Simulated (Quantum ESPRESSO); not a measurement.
## Nb3Si under changes of volume

One of the cells (18.788 Å³/atom); the others are scaled copies at fixed shape and fractional positions:

```
Nb Si
1.0
     4.22000    0.00000    0.00000
     0.00000    4.22000    0.00000
     0.00000    0.00000    4.22000
Nb Si
3 1
Cartesian
  2.1100 2.1100 0.0000
  2.1100 0.0000 2.1100
  0.0000 2.1100 2.1100
  0.0000 0.0000 0.0000
```

| Property | Result |
| --- | --- |
| Program | Quantum ESPRESSO 7.5 |
| Functional | PBEsol |
| Potentials or basis | GBRV 1.5 PBEsol |
| Cutoff | 612 eV |
| Density cutoff | 4898 eV |
| k mesh | 6 × 6 × 6 |
| Occupations | fermi-dirac, width 0.05 eV |
| Spin | no spin polarisation |

| volume (Å³/atom) | energy over the lowest point (meV/atom) | pressure (GPa) |
| --- | --- | --- |
| 17.661 | 0.00 | -13.0 |
| 18.036 | 33.28 | -15.7 |
| 18.412 | 72.67 | -18.2 |
| 18.788 | 117.50 | -20.3 |
| 19.164 | 167.13 | -22.3 |
| 19.539 | ? | ? |
| 19.915 | 278.62 | -25.5 |

**Question.** What does the run at 19.539 Å³/atom give?

**Answer.** Energy over the lowest point 220.98 meV/atom; pressure -24.0 GPa.

Worked out: A Birch-Murnaghan fit of order 3 (a polynomial in V^(-2/3)) to the other rows has no minimum within the range. It gives 220.90 meV/atom at 19.539 Å³/atom, against the run's 220.98, and -dE/dV = -23.8 GPa, against -24.0.

Energies are extrapolated to zero smearing.

Cost: 7 timed runs behind this (PBEsol single point; inputs of 4 atoms) took 18 to 21 s of wall time each (median 20 s), on 2 MPI ranks of Arm Neoverse V1. Launch command: `OMP_NUM_THREADS=1 mpirun -n 2 pw.x -nk 2 -in pw.in > pw.out`. The hosts were shared, so the times are rough.
